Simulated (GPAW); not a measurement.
YbP:

```
Yb P
1.0
     3.92550    0.00000    0.00000
     1.96275    3.39959    0.00000
     1.96275    1.13320    3.20516
Yb P
1 1
Direct
  0.50000 0.50000 0.50000
  0.00000 0.00000 0.00000
```

```yaml
Program: GPAW 26.7.0
Task: single point
Functional: PBE
Potentials_or_basis: GPAW PAW data sets (gpaw-data 1.2.1)
Cutoff: 800 eV
Basis: pw
k_mesh: 8 × 8 × 8
Occupations: fermi-dirac, width 0.05 eV
Spin: collinear spin, ferromagnetic start
Starting_moments: "[1.0, 0.0] μB"
```

On this cell: pressure 3.4 GPa; largest force zero by symmetry; net moment 0.00 μB per cell; band gap on the k mesh none (metal or under the smearing width).

The same run follows on a disturbed copy (atoms moved at random, drawn with an rms of 0.05 Å):

```
Yb P
1.0
     0.00000    2.77575    2.77575
     2.77575    0.00000    2.77575
     2.77575    2.77575    0.00000
Yb P
1 1
Direct
  0.49115 0.49913 0.49868
  0.99416 0.99149 0.01357
```

Task: What changes?

Result: The energy (extrapolated to zero smearing) moves by +4.7 meV/atom; pressure 3.5 GPa; largest force 0.345 eV/Å; net moment 0.00 μB per cell; band gap on the k mesh none (metal or under the smearing width).

Forces on the atoms (eV/Å):
```
Yb   0.125  0.311 -0.080
P   -0.125 -0.311  0.080
```

Stress tensor (GPa, compression positive):
```
 3.44 -0.04  0.01
-0.04  3.68  0.03
 0.01  0.03  3.41
```

Caveats: one-centre terms of the f shell are cut off; spin-orbit coupling is left out, which moves the levels of the heavy elements; without U or exact exchange the f levels are misplaced, which can close gaps and shift moments and volumes.

Of two timed runs behind this (PBE single point; inputs of 2 atoms), the shorter took 3.7 min of wall time and the longer 30 min, on one thread of Arm Neoverse V1. The hosts were shared with other jobs.
